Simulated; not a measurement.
# HfTe2 (P-3m1): notebook

One crystal, HfTe2, is run at these levels: LDA; tasks: single point, Wannier functions.

All numbers are computed with an electronic-structure code; they aren't measurements. Logs are shortened: lines on timing, memory, paths and dates and some standing lists are left out, and cuts for length are marked.

## 1. Starting point

The structure is trigonal, space group P-3m1 (No. 164). The conventional cell has a = 3.992 Å, b = 3.992 Å, c = 7.032 Å, α = 90.00°, β = 90.00°, γ = 120.00°. Hf (site symmetry -3m) is surrounded by 6 Te at 2.89 Å. Te (site symmetry 3m) is surrounded by 3 Hf at 2.89 Å.

The cell is a database's computed one.

## 2. Single point, LDA, 32.36 Å³/atom

The input, input.yaml:

```yaml
crystal:
  lattice:
    - [3.9924001523, 0.0, 0.0]
    - [-1.9962000762, 3.457519954, 0.0]
    - [0.0, 0.0, 7.03236271]
  atoms:
    - { symbol: Hf, position: [0.0, 0.0, 0.0] }
    - { symbol: Te, position: [0.6666666667, 0.3333333333, 0.75269935] }
    - { symbol: Te, position: [0.3333333333, 0.6666666667, 0.24730065] }
hamiltonian:
  xc: lda
  pseudopotentials: { kind: paw, level: accurate }
kpoints:
  mp_grid: { grid: [8, 8, 4] }
scf:
  occupations: { method: gaussian, width: 0.1 }
output:
  forces: true
  stress: true
  eigenvalues: true
```

Potentials or basis: built-in PAW earlier set.

Run with:

```sh
$ dft run input.yaml --threads 2 --pin off --max-ram 5120MiB --backend cpu --events-out ev --progress --plain --runs-dir out
```

The program printed:

```text
Warning: RAYON_NUM_THREADS=2 ignored (pool sized by the plan → 2); use --threads N
Engine: dft, x86_64-unknown-linux-gnu
Pseudopotentials: kind: paw, level: accurate
Pseudopotential: Hf, paw, valence charge 26, recommended cutoff 620 eV (high), Hf.paw
Pseudopotential: Te, paw, valence charge 16, recommended cutoff 430 eV (normal), Te.paw#accurate
Functional definition: SPW92
  exchange = slater_x
  correlation = pw_c
Crystal: 3 atoms, lattice volume = 97.073 Å³
Basis set: ecut = 620 eV, 3431 PW (Γ)
Bands: 35, of which v1, the nominal top of the filled ones, is band 29 counted from 1 (28 counted from 0)
Symmetry: 12 space group operations
Space group: P-3m1 (ITA 164), of the structure as read, at distance tolerance 4.6e-5 Å
k-points: 35 of 256
Non-local potential: Hf, projectors of the file, l = 0: 3, l = 1: 3, l = 2: 2, l = 3: 3
Non-local potential: Te, projectors of the file, l = 0: 3, l = 1: 3, l = 2: 3, l = 3: 2, l = 4: 1
PAW form: soft (Blöchl's): semilocal exchange-correlation on the pseudo side does not see the compensation charge
PAW frozen core: Hf, regenerated for the run's functional, and the local potential with it (the file was generated under x = pbe(κ = 0.804, μ = 0.2195149727645171), c = pbe(β = 0.06672455060314922))
PAW frozen core: Te, regenerated for the run's functional, and the local potential with it (the file was generated under x = pbe(κ = 0.804, μ = 0.2195149727645171), c = pbe(β = 0.06672455060314922))
PAW one-centre angular grid: Hf, 590 points (default); XC on 64 Gauss nodes
PAW one-centre angular grid: Te, 590 points (default); XC on 64 Gauss nodes
Initial density: superposition of atomic densities (chi_scale 0.1, normalization cell, long waves kept (reshape's long-wave potential 0.12 eV rms))
Initial wavefunctions: pseudopotential atomic-orbital guess
Functional: x = slater, c = lda
SCF iter   1: F=—  HF=-29153.007489 eV  |F-HF|=—  |Δ(HF+E_count)|=         —  Δρ=8.83e-2  dr2=3.35e1  ethr=3.10e-3  ⟨swp⟩=5.7  Hψ=4180  notcnv=0
preconditioner: auto → LDOS  [metal: Δε(μ)=0.016 eV  Ē_g=12.751 eV  σ=0.100 eV  W_gap=0.09  n_scr=22 (ndim 8)  ℏωp=20.6 eV  f_vac=0.074  D(μ)=3.42/eV (n_scr^D=22)  β→1.0]
SCF iter   2: F=—  HF=-29149.185199 eV  |F-HF|=—  |Δ(HF+E_count)|=    3.82e0  Δρ=4.05e-2  dr2=1.10e0  ethr=3.10e-3  ⟨swp⟩=4.2  Hψ=2934  notcnv=0  defer=39
SCF iter   3: F=—  HF=-29149.011711 eV  |F-HF|=—  |Δ(HF+E_count)|=   1.73e-1  Δρ=2.36e-2  dr2=3.51e-1  ethr=1.89e-3  ⟨swp⟩=4.3  Hψ=3481  notcnv=0  defer=39
SCF iter   4: F=—  HF=-29148.611519 eV  |F-HF|=—  |Δ(HF+E_count)|=   4.00e-1  Δρ=3.67e-3  dr2=1.07e-2  ethr=6.06e-4  ⟨swp⟩=3.0  Hψ=2624  notcnv=0  defer=18
automatic band count: iteration 4 solves 34 bands in place of 35: the levels show a gap, and the empty bands left out lie too high to hold charge; the band table lists the bands solved (type scf.n_extra_bands for more)
SCF iter   5: F=—  HF=-29148.608023 eV  |F-HF|=—  |Δ(HF+E_count)|=   3.50e-3  Δρ=1.12e-3  dr2=1.24e-3  ethr=1.84e-5  ⟨swp⟩=2.0  Hψ=2149  notcnv=0  defer=18
SCF iter   6: F=—  HF=-29148.607818 eV  |F-HF|=—  |Δ(HF+E_count)|=   2.04e-4  Δρ=3.43e-4  dr2=1.48e-4  ethr=2.13e-6  ⟨swp⟩=2.0  Hψ=2185  notcnv=0  defer=18
SCF iter   7: F=—  HF=-29148.607793 eV  |F-HF|=—  |Δ(HF+E_count)|=   2.55e-5  Δρ=1.05e-4  dr2=1.66e-5  ethr=2.55e-7  ⟨swp⟩=2.0  Hψ=2150  notcnv=0  defer=18
SCF iter   8: F=—  HF=-29148.607717 eV  |F-HF|=—  |Δ(HF+E_count)|=   7.61e-5  Δρ=2.74e-5  dr2=7.75e-7  ethr=2.86e-8  ⟨swp⟩=2.0  Hψ=2149  notcnv=0  defer=18
SCF iter   9: F=-29148.607717 eV  HF=-29148.607717 eV  |F-HF|=1.60e-9  |Δ(HF+E_count)|=   1.09e-7  Δρ=4.22e-6  dr2=7.52e-9  ethr=1.72e-10  ⟨swp⟩=8.7  Hψ=5773  notcnv=0
SCF 1 converged in 9 iterations: F = -29148.607717 eV  dr2 = 7.52e-9
SCF converged after 9 iterations
Free energy (F): -29148.607717 eV
Harris-Foulkes:  -29148.607717 eV  (|F-HF|=1.60e-9)
Internal energy: -29148.603612 eV  (E = F + TS)
E sigma→0 (E₀):  -29148.605664 eV
Entropy (-TS):   -0.004105 eV (-1.368 meV/atom)
Fermi energy:    9.352877 eV
--- Per-component energies (eV) ---
  E_band       = -751.905687
  E_kinetic    = 873.637839
  E_local      = -16317.574860  (includes V_loc(G=0)·N_el)
  E_nonlocal   = 3703.254092
  E_hartree    = 6166.249092
  E_xc         = -1260.933516
  E_vxc        = -497.528237  (∫ρ·V_xc dr)
  E_paw        = -15766.349315  (= ΣΔE_a, less E_core_relax)
  E_vpaw       = -846.195704  (= ΣTr[D̂ρ^β], less what the cores' own moments, if any, meet on the grid)
  E_core_relax = -0.000523  (the energy of the cores' relaxation)
  E_aug_tail   = 0.000010  (compensation charges beyond the density's cutoff)
  E_ewald      = -6550.728250
  E_core_change = 3.841820  (= ΣΔE_core)
  E_smearing   = -0.004105  (= −TS)
  E_closure    = 0.000000  (closes the sum)
  Σ components = -29148.607717   (vs F -29148.607717, Δ=0.00e0)
--- Forces (eV/Å), atoms counted from 1 ---
  atom   1  Hf    -0.00000000    -0.00000000     0.00000000
  atom   2  Te    -0.00000000     0.00000000     0.21083059
  atom   3  Te     0.00000000     0.00000000    -0.21083059
  max |Σ_I F_I| component: 1.39e-17 eV/Å
--- Stress (GPa, compression-positive) ---
       -4.039778      -0.000000      -0.000000
       -0.000000      -4.039778       0.000000
       -0.000000       0.000000      -2.912745
  P = ⅓ Tr σ = -3.6641 GPa (-36.641 kbar)
--- Band table (eV; the first three rows and the last of 35) ---
  k-point 0: bands = ["-53.5452", "-26.8906", "-26.8906", "-26.8870", "-26.8870", "-26.8700", "-26.8700", "-26.8688", "-26.8688", "-26.8608", "-26.8598", "-22.1255", "-22.1169", "-22.1169", "-3.5879", "-3.5667", "-3.5646", "-3.5521", "-3.5521", "-3.5460", "-3.5460", "-2.7322", "-1.4528", "4.4350", "7.1964", "7.1964", "9.1822", "9.7042", "9.7042", "10.1730", "10.2018", "10.2018", "13.2994", "13.3466"]
  k-point 1: bands = ["-53.5452", "-26.8909", "-26.8909", "-26.8868", "-26.8868", "-26.8699", "-26.8699", "-26.8689", "-26.8689", "-26.8607", "-26.8600", "-22.1255", "-22.1169", "-22.1169", "-3.5881", "-3.5670", "-3.5646", "-3.5521", "-3.5521", "-3.5460", "-3.5460", "-2.6510", "-1.5962", "4.8369", "7.2134", "7.2134", "8.1338", "9.6371", "9.6371", "10.1953", "10.1953", "10.5199", "13.5015", "13.5015"]
  k-point 2: bands = ["-53.5452", "-26.8911", "-26.8911", "-26.8866", "-26.8866", "-26.8698", "-26.8698", "-26.8689", "-26.8689", "-26.8604", "-26.8602", "-22.1255", "-22.1169", "-22.1169", "-3.5883", "-3.5674", "-3.5646", "-3.5521", "-3.5521", "-3.5460", "-3.5460", "-2.5454", "-1.7610", "5.4452", "7.1659", "7.2311", "7.2311", "9.5723", "9.5723", "10.1883", "10.1883", "10.6363", "13.6668", "13.6668"]
  k-point 34: bands = ["-53.5438", "-26.8905", "-26.8871", "-26.8859", "-26.8849", "-26.8705", "-26.8704", "-26.8693", "-26.8687", "-26.8577", "-26.8575", "-22.1726", "-22.1533", "-22.1026", "-3.5789", "-3.5743", "-3.5561", "-3.5546", "-3.5534", "-3.5492", "-3.5462", "-1.2436", "-1.1382", "4.9419", "5.6153", "6.0386", "6.7289", "7.2998", "7.5456", "10.4939", "11.2355", "11.3602", "13.0805", "13.9748"]
```

It took 10 s on 2 threads of Intel Xeon Platinum 8175M at 2.50GHz (Skylake/Cascade Lake), shared host; peak memory 0.61 GiB.

What came out:

```yaml
Free_energy: -29148.6077 eV
Pressure: -3.7 GPa
Largest_force: 0.211 eV/Å
Band_gap_on_the_k_mesh: none (metal or under the smearing width)
```

Caveat: the PAW data sets come from PBE, with cores solved anew for the run's functional, which leaves a small shift of forces and pressure.

## 3. Wannier functions, LDA

Changes to input.yaml since step 2:

```diff
@@ -16,5 +16,14 @@
   occupations: { method: gaussian, width: 0.1 }
+  n_extra_bands: 18
 output:
-  forces: true
-  stress: true
   eigenvalues: true
+  wannier:
+    kmesh: [4, 4, 4]
+    projections: [{ site: 1, l: p }, { site: 2, l: p }, { site: 0, l: d }]
+    minimise: true
+    write_xyz: true
+    disentanglement: { window: [-0.1, 21.4], frozen_window: [1.4, 9.7] }
+  write_density: true
+  write_potential: true
+  elf: true
+  volumetric_format: npy
```

The input, wannier.win:

```
! dft wannier90 interface
! projections by site (counted from 0) and shell: 1 5P, 2 5P, 0 5D
! states of the run's bands (counted from 1): 1-47
num_bands = 47
num_wann  = 11
num_iter  = 2000
dis_win_min = -0.1
dis_win_max = 21.4
dis_froz_min = 1.4
dis_froz_max = 9.7
dis_num_iter = 10000
guiding_centres = true
write_xyz = true

begin unit_cell_cart
Ang
       3.9924001523204025    2.886749445300276e-11                      0.0
      -1.9962000761852012        3.457519953967897                      0.0
                      0.0                      0.0               7.03236271
end unit_cell_cart

begin atoms_frac
Hf                       0.0                      0.0                      0.0
Te        0.6666666666666666       0.3333333333333333               0.75269935
Te        0.3333333333333333       0.6666666666666666               0.24730065
end atoms_frac

mp_grid = 4 4 4

begin kpoints
                      0.0                      0.0                      0.0
                      0.0                      0.0                     0.25
                      0.0                      0.0                      0.5
                      0.0                      0.0                     0.75
                      0.0                     0.25                      0.0
                      0.0                     0.25                     0.25
[... 56 lines left out ...]
                     0.75                     0.75                      0.5
                     0.75                     0.75                     0.75
end kpoints

fermi_energy = 9.352875380017963

begin projections
f=0.6666666666666666,0.3333333333333333,0.75269935: p
f=0.3333333333333333,0.6666666666666666,0.24730065: p
f=0.0,0.0,0.0: d
end projections
```

The input, wannier_centres.xyz:

```xyz
14
Wannier centres, written by dft wannier90 interface
X          1.99618979       1.15253538       5.25652125
X          2.00400892       1.10190960       5.41397131
X          1.98916673       1.20579269       5.41389139
X          0.00003069       2.30501849       1.77584145
X          0.04931445       2.32646675       1.61847230
X         -0.04729642       2.28549961       1.61839043
X          0.00008225       0.00003313       0.00012638
X         -0.00003732      -0.00002275      -0.00000767
X         -0.00000196      -0.00004229       0.00000741
X         -0.00001356       0.00008561      -0.00012336
X         -0.00001361      -0.00002753      -0.00000276
Hf         0.00000000       0.00000000       0.00000000
Te         1.99620008       1.15250665       5.29325484
Te        -0.00000000       2.30501330       1.73910787
```

Potentials or basis: built-in PAW earlier set.

Run with:

```sh
$ dft run input.yaml --threads 2 --pin off --max-ram 5120MiB --backend cpu --events-out ev --progress --plain --runs-dir out
```

The program printed:

```text
Warning: Te: the frozen core of the record relaxes in the run; the density that this induces, of no net charge, counts in the energy, the forces and the stress and is in none of the fields that output.write_density writes, but for the moments of the core's response to a field; where the core is relaxed in the converged state, core_induced_density.tsv beside their files holds, by atom and radius, the spherical part of it alone, to first order, the core's and, with some records, what their partial waves miss of the valence's (output.write_density, Limitations, says what it leaves out); compare the fields only with those of runs on the same records
Warning: RAYON_NUM_THREADS=2 ignored (pool sized by the plan → 2); use --threads N
[... 68 lines left out ...]
  k-point 34: bands = ["-53.5438", "-26.8905", "-26.8871", "-26.8859", "-26.8849", "-26.8705", "-26.8704", "-26.8693", "-26.8687", "-26.8576", "-26.8575", "-22.1726", "-22.1533", "-22.1026", "-3.5790", "-3.5743", "-3.5561", "-3.5546", "-3.5534", "-3.5492", "-3.5463", "-1.2436", "-1.1382", "4.9419", "5.6153", "6.0386", "6.7289", "7.2998", "7.5456", "10.4939", "11.2355", "11.3602", "13.0805", "13.9748", "14.7376", "14.8611", "15.9056", "16.2800", "17.5220", "18.8433", "19.6927", "19.7707", "21.4532", "21.4649", "22.7702", "22.9275", "24.1900"]
Wannier search: line search 1 of at most 10000: gauge-dependent spread (as the search counts it) 1.2140951 Å², largest recent change 5.7e-1 Å² and fall left 4.3e-4 Å² against conv_tol 1.0e-10 Å², 0 stops escaped
Wannier search: line search 100 of at most 10000: gauge-dependent spread (as the search counts it) 1.2015193 Å², largest recent change 2.4e-8 Å² and fall left 4.0e-10 Å² against conv_tol 1.0e-10 Å², 2 stops escaped
WARN: <dir> 30 periodic images of 30 elements of H(R) lie 4.88e-4 to 1.95e-3 Å beyond their element's nearest image, near the 9.77e-4 Å window within which an element is shared among its images; whether they share it moves the interpolated H(k) by 2.8e-2 eV (Frobenius norm, root mean square over the Brillouin zone); at the model's own mesh points H(k) does not change
```

core_induced_density.tsv:

```text
# site	ion	r[angstrom]	radial_induced_density[e/angstrom]
# format = dft-core-induced-densities/1
# 4 pi r^2 times the spherical part of the density that relaxing the atom's core induces and the fields lack: the core's and, with some files, what their partial waves miss of the valence's; to first order, and not for the density at the nucleus
1	Te	3.187470621e-5	5.374093362e-8
1	Te	6.384518012e-5	1.930961149e-7
1	Te	9.591170946e-5	4.074062474e-7
1	Te	1.280745828e-4	6.912373366e-7
1	Te	1.603340897e-4	1.040789032e-6
1	Te	1.926905204e-4	1.453086987e-6
[... 3122 lines left out ...]
2	Te	1.146523391e0	1.364806676e-5
2	Te	1.150000000e0	0.000000000e0
```

rho_z.tsv:

```text
# z_ang	rho[e/angstrom^3]
# format = dft-planar-average/11
# lattice	3.992400152	0.000000000	0.000000000
# lattice	-1.996200076	3.457519954	0.000000000
# lattice	0.000000000	0.000000000	7.032362710
# sites	3
# site	72	0.000000000	0.000000000	0.000000000
# site	52	1.996200076	1.152506651	5.293254841
# site	52	-0.000000000	2.305013303	1.739107869
0.000000	2.213075e0
0.117206	2.061853e0
0.234412	1.672003e0
0.351618	1.195804e0
0.468824	7.847318e-1
0.586030	5.146642e-1
[... 52 lines left out ...]
6.797951	1.672003e0
6.915157	2.061853e0
```

Wall time 29 s (2 threads of Intel Xeon Platinum 8175M at 2.50GHz (Skylake/Cascade Lake), shared host); peak memory 0.74 GiB.

Results:

| Quantity | Value |
| --- | --- |
| Free energy | -29148.6077 eV |
| Band gap on the k mesh | none (metal or under the smearing width) |
| Total Wannier spread | 24.07 Å² over 11 functions |

Wannier centres (Å) and spreads (Å²):
```csv
function,x,y,z,spread
1,0.000,0.000,0.000,1.862
2,0.000,0.000,0.000,1.862
3,0.000,0.000,0.000,1.867
4,0.000,0.000,0.000,1.867
5,0.000,0.000,0.000,1.868
6,-0.047,2.285,1.618,2.396
7,2.004,1.102,5.414,2.396
8,1.989,1.206,5.414,2.396
9,0.049,2.326,1.619,2.396
10,0.000,2.305,1.776,2.582
11,1.996,1.153,5.256,2.582
```

Caveat: the PAW data sets come from PBE, with cores solved anew for the run's functional, which leaves a small shift of forces and pressure.
